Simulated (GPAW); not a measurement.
TiMo, 2 atoms in the cell. The typed cell holds 2 atoms: a = 2.848 Å, b = 2.848 Å, c = 4.251 Å, α = 90.00°, β = 90.00°, γ = 111.95°. The cell comes from a database or a generator and needn't be the stable form of this composition. The cell isn't the ideal one: atoms moved at random, drawn with an rms of 0.05 Å.

* Program: GPAW 26.7.0
* Task: single point
* Functional: PBEsol
* Potentials or basis: PAW data sets generated in the run's folder for this functional
* Cutoff: 600 eV
* Basis: pw
* k mesh: 10 × 10 × 6
* Occupations: fermi-dirac, width 0.05 eV
* Spin: no spin polarisation
* Maxiter: 150

Potentials or basis: PAW data sets generated in the run's folder for this functional, pw.

Run with:

```sh
$ gpaw-setup -f PBEsol Mo Ti
$ OMP_NUM_THREADS=1 python run.py
```

Hardware: 1 thread of Intel(R) Xeon(R) Platinum 8488C (Sapphire Rapids) (shared host).

Question: Estimate the wall time of this run.

Answer: Wall time 2.6 min on 1 thread of Intel(R) Xeon(R) Platinum 8488C (Sapphire Rapids) (shared host), peak memory 0.35 GiB. Counts: scf iterations 12, plane waves 1084, bands 26, k points 304.
